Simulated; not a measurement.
**SiO2 — field gradients at the nuclei**

The cell is a computed structure from the Materials Project (it need not be an observed phase), atoms as given.

Space group P3_121 (No. 152); a = 4.9150, c = 5.4313 Å, γ = 120.00°.

| site | Wyckoff | site symmetry | x | y | z |
| --- | --- | --- | --- | --- | --- |
| Si | 3a | .2. | 0.5311 | 0.5311 | 0.0000 |
| O | 6c | 1 | 0.2692 | 0.4134 | 0.7849 |

One atom of each set is listed.

Method: Kohn–Sham DFT, PBE, plane waves and PAW, scalar-relativistic, 420 eV cutoff, Γ-centred 6×6×5 k-points, Fermi–Dirac smearing 0.01 eV.

C_Q = eQV_zz/h, which is 24.18 MHz for Q = 1 b and V_zz = 10²¹ V/m²; η = (V_xx − V_yy)/V_zz.

17O: I = 5/2, Q = -25.58 mb. Nuclear quadrupole moments: year-2017 set (Pyykkö).

| site | atoms | first shell | V_zz (10²¹ V/m²) | η | C_Q (MHz) |
| --- | --- | --- | --- | --- | --- |
| Si | 3 | 4 O at 1.61–1.62 Å | 0.82 | 0.51 | – |
| O | 6 | 2 Si at 1.61–1.62 Å, angle 143° | 9.25 | 0.20 | -5.72 |

At O V_zz runs parallel to the line that joins its two neighbours (within 1°).

Si has no stable isotope with a ground-state quadrupole moment in the table, so no C_Q is given.

The calculated pressure of 6 GPa (PBE) comes partly from the unrelaxed atoms: it is 2.1 GPa once they are relaxed in the same cell. The largest force is 0.3 eV/Å, so the atoms aren't at the calculated equilibrium and relaxing them would move these values.

The run took 17 s of wall time (17 s of CPU time) and 0.37 GiB at its peak, on 1 thread of Arm Neoverse V1 (aarch64; 8 cores open to the job, memory cap 3.0 GiB, no GPU), a shared host with a load of 1.0 a core.
